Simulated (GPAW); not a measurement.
The system is LiCl.

```
Cl Li
1.0
     0.00000    2.56477    2.56477
     2.56477    0.00000    2.56477
     2.56477    2.56477    0.00000
Cl Li
1 1
Cartesian
  2.5648 2.5648 2.5648
  0.0000 0.0000 0.0000
```

```yaml
Program: GPAW 26.7.0
Task: relaxation of cell and atoms
Functional: PBE
Dispersion: D3(BJ)
Potentials_or_basis: GPAW PAW data sets (gpaw-data 1.2.1)
Cutoff: 800 eV
Basis: pw
k_mesh: 9 × 9 × 9
Occupations: fermi-dirac, width 0.05 eV
Spin: no spin polarisation
```

At the start: pressure -1.7 GPa; volume 16.87 Å³/atom.

Question: Where does the relaxation end?

Answer: Over 3 steps the energy falls by 4.4 meV/atom and the volume is 16.01 Å³/atom (-5.1 %); space group Fm-3m (No. 225, to 0.05 Å).

Step by step:
| step | energy change (eV) | largest force (eV/Å) | pressure (GPa) | volume (Å³) |
| --- | --- | --- | --- | --- |
| 1 | 0.0000 | 0.0000 | -1.71 | 33.74 |
| 2 | -0.0013 | 0.0000 | -1.59 | 33.61 |
| 3 | -0.0087 | 0.0000 | 0.11 | 32.02 |

Final structure:
```xyz
2
Lattice="0.0000 2.5204 2.5204 2.5204 0.0000 2.5204 2.5204 2.5204 0.0000" Properties=species:S:1:pos:R:3 pbc="T T T"
Cl    2.5204    2.5204    2.5204
Li    0.0000    0.0000    0.0000
```

Caveat: the real-space grid changes only in steps as the cell moves.

Cost: the PBE+D3(BJ) cell relaxation behind this (2 atoms in its input) needed 27 s on one thread of Arm Neoverse V2. The host was shared with other jobs, which can slow a run.
